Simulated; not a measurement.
## NbRu: vacancy hop by nudged elastic band

Run with:

```bash
dft run input.yaml --threads 4 --pin off --max-ram 8192MiB --backend cpu --events-out ev --progress --plain --runs-dir out
```

The input file (plane waves):

```yaml
crystal:
  lattice:
    - [6.192796, 0.0, 0.0]
    - [0.0, 6.192796, 0.0]
    - [0.0, 0.0, 6.912888]
  atoms:
    - { symbol: Ru, position: [0.24996753, 0.25430007, 0.24533898] }
    - { symbol: Nb, position: [0.00048245, 0.00038946, 0.00229719] }
    - { symbol: Ru, position: [0.25213108, 0.24548205, 0.74897584] }
    - { symbol: Nb, position: [-0.00211427, -0.00455184, 0.49937003] }
    - { symbol: Ru, position: [0.2509424, 0.74602583, 0.2505136] }
    - { symbol: Ru, position: [0.25088253, 0.74621483, 0.74481181] }
    - { symbol: Nb, position: [0.00330958, 0.50737554, 0.50348031] }
    - { symbol: Ru, position: [0.74004772, 0.24483035, 0.25009315] }
    - { symbol: Nb, position: [0.50301556, 0.0007522, 0.00099424] }
    - { symbol: Ru, position: [0.75280753, 0.24705591, 0.7446941] }
    - { symbol: Nb, position: [0.50115384, 0.00551406, 0.49583538] }
    - { symbol: Ru, position: [0.74298773, 0.74700586, 0.25334272] }
    - { symbol: Nb, position: [0.50244684, 0.49865611, 0.00170611] }
    - { symbol: Ru, position: [0.74437215, 0.74777361, 0.7489284] }
    - { symbol: Nb, position: [0.49936426, 0.49701637, 0.50474094] }
kpoints:
  mp_grid: { grid: [2, 2, 2] }
magnetization:
  spin_polarized: false
scf:
  occupations: { method: fermi_dirac, width: 0.1 }
hamiltonian:
  pseudopotentials: { kind: paw }
  xc: pbe
basis:
  ecutwfc: 420
neb:
  images: 3
  relax_end_points: true
  climbing: true
  f_tol: 0.05
  max_iterations: 40
  order_check: false
  final_atoms:
    - { symbol: Ru, position: [0.24996753, 0.25430007, 0.24533898] }
    - { symbol: Nb, position: [0.00048245, 0.00038946, 0.00229719] }
    - { symbol: Ru, position: [0.25213108, 0.24548205, 0.74897584] }
    - { symbol: Nb, position: [-0.00211427, -0.00455184, 0.49937003] }
    - { symbol: Ru, position: [0.2509424, 0.74602583, 0.2505136] }
    - { symbol: Ru, position: [0.25088253, 0.74621483, 0.74481181] }
    - { symbol: Nb, position: [0.0004214, 0.49849726, 0.99404989] }
    - { symbol: Ru, position: [0.74004772, 0.24483035, 0.25009315] }
    - { symbol: Nb, position: [0.50301556, 0.0007522, 0.00099424] }
    - { symbol: Ru, position: [0.75280753, 0.24705591, 0.7446941] }
    - { symbol: Nb, position: [0.50115384, 0.00551406, 0.49583538] }
    - { symbol: Ru, position: [0.74298773, 0.74700586, 0.25334272] }
    - { symbol: Nb, position: [0.50244684, 0.49865611, 0.00170611] }
    - { symbol: Ru, position: [0.74437215, 0.74777361, 0.7489284] }
    - { symbol: Nb, position: [0.49936426, 0.49701637, 0.50474094] }
```

Origin of the cell: a database entry, scaled a little.

The cell is 2×2×2 cells of NbRu with one Nb taken out; atom 7 (Nb) hops into the empty site, 3.39 Å away before the end points are relaxed. All atoms were shaken by about 0.02 Å first.

Output (shortened):

```
SCF iter   1: F=—  HF=-78896.354108 eV  Δρ=8.38e-3  dr2=1.33e-1
SCF iter   2: F=—  HF=-78896.334712 eV  Δρ=4.14e-3  dr2=4.48e-2
SCF iter   3: F=—  HF=-78896.324736 eV  Δρ=7.68e-4  dr2=2.43e-3
[… 2 lines left out …]
SCF iter   6: F=—  HF=-78896.324254 eV  Δρ=3.14e-5  dr2=7.57e-6
SCF iter   7: F=—  HF=-78896.324256 eV  Δρ=1.36e-5  dr2=9.81e-7
SCF iter   8: F=-78896.324256 eV  HF=-78896.324256 eV  Δρ=4.86e-6  dr2=8.13e-8
NEB iter   1: max|band force component| = 4.018e0 eV/Å  barrier→ = 5.2886 eV  barrier← = 5.2886 eV  Δτ_max = 0.2000 Å  (52 SCF iters)
NEB iter   2: max|band force component| = 2.065e0 eV/Å  barrier→ = 3.3087 eV  barrier← = 3.3087 eV  Δτ_max = 0.1344 Å  (27 SCF iters)
NEB iter   3: max|band force component| = 3.482e-1 eV/Å  barrier→ = 2.7865 eV  barrier← = 2.7865 eV  CI = image 2  Δτ_max = 0.0318 Å  (24 SCF iters)
NEB iter   4: max|band force component| = 2.832e-1 eV/Å  barrier→ = 2.7271 eV  barrier← = 2.7271 eV  CI = image 2  Δτ_max = 0.0679 Å  (19 SCF iters)
NEB iter   5: max|band force component| = 1.331e-1 eV/Å  barrier→ = 2.6780 eV  barrier← = 2.6780 eV  CI = image 2  Δτ_max = 0.0444 Å  (23 SCF iters)
NEB iter   6: max|band force component| = 2.017e-1 eV/Å  barrier→ = 2.6731 eV  barrier← = 2.6731 eV  CI = image 2  Δτ_max = 0.0173 Å  (21 SCF iters)
NEB iter   7: max|band force component| = 1.026e-1 eV/Å  barrier→ = 2.6651 eV  barrier← = 2.6651 eV  CI = image 2  Δτ_max = 0.0223 Å  (18 SCF iters)
NEB iter   8: max|band force component| = 8.273e-2 eV/Å  barrier→ = 2.6586 eV  barrier← = 2.6586 eV  CI = image 2  Δτ_max = 0.0223 Å  (18 SCF iters)
NEB iter   9: max|band force component| = 6.450e-2 eV/Å  barrier→ = 2.6538 eV  barrier← = 2.6538 eV  CI = image 2  Δτ_max = 0.0447 Å  (18 SCF iters)
NEB iter  10: max|band force component| = 4.756e-2 eV/Å  barrier→ = 2.6463 eV  barrier← = 2.6463 eV  CI = image 2  Δτ_max = 0.0447 Å  (19 SCF iters)
[… 2 lines left out …]
NEB iter  13: max|band force component| = 1.368e-1 eV/Å  barrier→ = 2.5888 eV  barrier← = 2.5888 eV  CI = image 2  Δτ_max = 0.0447 Å  (21 SCF iters)
NEB iter  14: max|band force component| = 1.537e-1 eV/Å  barrier→ = 2.5616 eV  barrier← = 2.5616 eV  CI = image 2  Δτ_max = 0.0223 Å  (23 SCF iters)
NEB iter  15: max|band force component| = 1.260e-1 eV/Å  barrier→ = 2.5512 eV  barrier← = 2.5512 eV  CI = image 2  Δτ_max = 0.0445 Å  (18 SCF iters)
NEB iter  16: max|band force component| = 1.028e-1 eV/Å  barrier→ = 2.5403 eV  barrier← = 2.5402 eV  CI = image 2  Δτ_max = 0.0269 Å  (21 SCF iters)
NEB iter  17: max|band force component| = 6.189e-2 eV/Å  barrier→ = 2.5355 eV  barrier← = 2.5355 eV  CI = image 2  Δτ_max = 0.0445 Å  (18 SCF iters)
NEB iter  18: max|band force component| = 6.828e-2 eV/Å  barrier→ = 2.5286 eV  barrier← = 2.5286 eV  CI = image 2  Δτ_max = 0.0445 Å  (19 SCF iters)
NEB iter  19: max|band force component| = 7.771e-2 eV/Å  barrier→ = 2.5225 eV  barrier← = 2.5225 eV  CI = image 2  Δτ_max = 0.0223 Å  (20 SCF iters)
NEB iter  20: max|band force component| = 6.832e-2 eV/Å  barrier→ = 2.5197 eV  barrier← = 2.5197 eV  CI = image 2  Δτ_max = 0.0180 Å  (19 SCF iters)
NEB iter  21: max|band force component| = 6.089e-2 eV/Å  barrier→ = 2.5183 eV  barrier← = 2.5183 eV  CI = image 2  Δτ_max = 0.0137 Å  (18 SCF iters)
NEB iter  22: max|band force component| = 3.153e-2 eV/Å  barrier→ = 2.5171 eV  barrier← = 2.5171 eV  CI = image 2  Δτ_max = 0.0000 Å  (18 SCF iters)
--- NEB band (5 images, 22 band iterations, 459 SCF iterations, 91 more in tests of the images' electronic states and relaxations of end points) ---
  forward barrier  = 2.517119 eV
  backward barrier = 2.517102 eV
  lagrangian_above_aufbau_ev (what the smearing adds, to first order; not taken off the barriers): saddle image -0.169195 eV, end points -0.232823 and -0.232876 eV
  climbing image's point = of an order that was not read
  energies are F+E_penalty+E_count in eV, relative to image 0
  image     s (Å)  Δ vs image 0  max|band force component| (eV/Å)
      0    0.0000      0.000000                                 —
      1    0.9622      1.155502                          3.153e-2
  *   2    1.9243      2.517119                          3.145e-2
      3    2.9030      1.082965                          1.345e-2
      4    3.8817      0.000017                                 —
```

The converged band:

```csv
image,path over all atoms (Å),ΔF (eV),Nb x,y,z (Å)
0,0.00,0.000,0.03,3.09,3.45
1,0.96,1.156,0.03,3.04,4.26
2,1.92,2.517,-0.01,3.01,5.19
3,2.90,1.083,-0.04,3.06,6.13
4,3.88,0.000,-0.01,3.12,6.91
```

Relaxed start, forces in eV/Å:

```xyz
15
Lattice="6.193 0.000 0.000 0.000 6.193 0.000 0.000 0.000 6.913" Properties=species:S:1:pos:R:3:forces:R:3 pbc="T T T" image=0
Ru    1.536    1.545    1.657    0.001    0.001    0.002
Nb   -0.022   -0.007   -0.002   -0.003    0.001   -0.002
Ru    1.537    1.546    5.251    0.000    0.000   -0.002
Nb    0.029   -0.007    3.455    0.001   -0.002   -0.002
Ru    1.537    4.633    1.658    0.000    0.001    0.002
Ru    1.536    4.635    5.251   -0.001   -0.001   -0.002
Nb    0.030    3.089    3.454   -0.001    0.003    0.001
Ru    4.630    1.540    1.768    0.000   -0.001    0.000
Nb    3.110   -0.007   -0.003    0.003   -0.001    0.005
Ru    4.631    1.539    5.140   -0.001   -0.001   -0.001
Nb    3.068   -0.007    3.454   -0.004    0.000    0.003
Ru    4.631    4.641    1.768    0.000   -0.001    0.001
Nb    3.151    3.090   -0.002    0.003    0.000   -0.002
Ru    4.631    4.640    5.140   -0.001   -0.001   -0.002
Nb    3.071    3.089    3.455    0.004    0.000   -0.001
```

Highest image (2), forces in eV/Å:

```xyz
15
Lattice="6.193 0.000 0.000 0.000 6.193 0.000 0.000 0.000 6.913" Properties=species:S:1:pos:R:3:forces:R:3 pbc="T T T" image=2
Ru    1.468    1.572    1.656   -0.006    0.004    0.000
Nb   -0.006    0.081    0.006   -0.001    0.009   -0.010
Ru    1.822    1.480    5.510    0.000   -0.008    0.006
Nb   -0.013   -0.006    3.440   -0.005    0.013    0.002
Ru    1.538    4.518    1.644   -0.005    0.001   -0.005
Ru    1.582    4.908    5.204    0.007   -0.006    0.020
Nb   -0.008    3.005    5.191    0.006    0.003    0.006
Ru    4.712    1.647    1.814    0.007    0.002   -0.004
Nb    3.188   -0.101    0.196    0.010    0.030   -0.011
Ru    4.446    1.342    4.860   -0.014    0.014    0.004
Nb    2.981   -0.013    3.217    0.005    0.022    0.010
Ru    4.791    4.621    1.815   -0.006   -0.007    0.003
Nb    3.306    3.038    0.057    0.008   -0.031    0.001
Ru    4.383    4.723    5.122   -0.003   -0.018   -0.027
Nb    2.906    3.117    3.408   -0.005   -0.027    0.004
```

Relaxed end, forces in eV/Å:

```xyz
15
Lattice="6.193 0.000 0.000 0.000 6.193 0.000 0.000 0.000 6.913" Properties=species:S:1:pos:R:3:forces:R:3 pbc="T T T" image=4
Ru    1.546    1.527    1.677   -0.001   -0.001   -0.002
Nb   -0.005   -0.032   -0.007    0.000    0.007    0.000
Ru    1.546    1.528    5.223   -0.001   -0.001    0.001
Nb   -0.004    0.050    3.450   -0.001   -0.002    0.000
Ru    1.540    4.626    1.790   -0.001    0.001   -0.002
Ru    1.539    4.626    5.110   -0.001    0.001    0.001
Nb   -0.006    3.121    6.906    0.001   -0.005    0.000
Ru    4.638    1.528    1.682    0.001   -0.001   -0.006
Nb    3.093   -0.038   -0.007   -0.001    0.004    0.000
Ru    4.638    1.527    5.218    0.001   -0.001    0.006
Nb    3.092    0.007    3.450    0.000   -0.001    0.000
Ru    4.644    4.626    1.792    0.001    0.000   -0.005
Nb    3.092    3.117   -0.007   -0.001   -0.001    0.000
Ru    4.644    4.625    5.108    0.002    0.000    0.004
Nb    3.090    3.067    3.450    0.001    0.002    0.000
```

Barrier of this path: 2.52 eV forwards, 2.52 eV backwards, after 22 band iterations.

Caveats: no moments, though an odd count or open d shells may carry them; the k mesh is coarse if the cell is a metal; a small cell with a neutral vacancy and no spin, whose shape can make like sites unlike; the cell is held at a rescaled volume, and strain moves barriers; the hop was drawn among near neighbours and need not be the easiest path; few images and a loose tolerance, and neither the top nor the ends were tested for their order.

Time: 190 s of wall time on 4 CPU thread(s) of a shared host, from the program's own first density.
